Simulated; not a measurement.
# Relaxation of VRu

Method: DFT PBEsol, scalar-relativistic, plane waves, PAW. Run with 420 eV cutoff, 14×14×14 k-mesh, Gaussian smearing of 0.10 eV, collinear spin.

What was changed: relaxed at -1 GPa.

Command:

```bash
dft run input.yaml --threads 1 --pin off --max-ram 2560MiB --backend cpu --events-out ev --progress --plain --runs-dir out
```

Input:

```yaml
crystal:
  lattice:
    - [2.9808902714, 0.0, 0.0]
    - [0.0, 2.9808902714, 0.0]
    - [0.0, 0.0, 2.9808902714]
  atoms:
    - { symbol: V, position: [0.5, 0.5, 0.5], spin: 0.3 }
    - { symbol: Ru, position: [0.0, 0.0, 0.0] }
basis:
  ecutwfc: 420
kpoints:
  mp_grid: { grid: [14, 14, 14] }
hamiltonian:
  xc: pbesol
scf:
  occupations: { method: gaussian, width: 0.1 }
output:
  forces: true
  stress: true
  eigenvalues: true
  populations: true
magnetization:
  spin_polarized: true
relax:
  adjacent_minimum: "off"
  f_tol: 0.008
  max_steps: 50
  cell: { stress_tol: 0.08, p_target: -1.0 }
```

F is the free energy. Steps run on the plane waves of an earlier cell, but the last one, and at times one on the way, on a freshly chosen basis, so a repeated geometry can differ a little in energy. The relaxation lowers the enthalpy F + PV at the target pressure, so F itself can rise.

Steps:

```csv
step,F − F(1) (eV),largest force component (eV/Å),V (Å³/atom),P (GPa)
1,0.0000,0.000,13.244,-2.54
2,-0.0021,0.000,13.129,-0.29
3,-0.0018,0.000,13.165,-1.01
4,-0.0017,0.000,13.165,-1.01
```

Relaxed structure:

```xyz
2
Lattice="2.9750 0.0000 0.0000 0.0000 2.9750 0.0000 0.0000 0.0000 2.9750" Properties=species:S:1:pos:R:3 pbc="T T T"
V     1.4875    1.4875    1.4875
Ru    0.0000    0.0000    0.0000
```

The structure is cubic, space group Pm-3m (No. 221). Conventional cell: a = 2.975 Å, b = 2.975 Å, c = 2.975 Å, α = 90.00°, β = 90.00°, γ = 90.00°. V (site symmetry m-3m) has 8 Ru at 2.58 Å as nearest neighbours. Ru (site symmetry m-3m) has 8 V at 2.58 Å as nearest neighbours.

The run converged. It took 40 s on 1 thread of Arm Neoverse V1 (shared host), peak memory 0.4 GiB.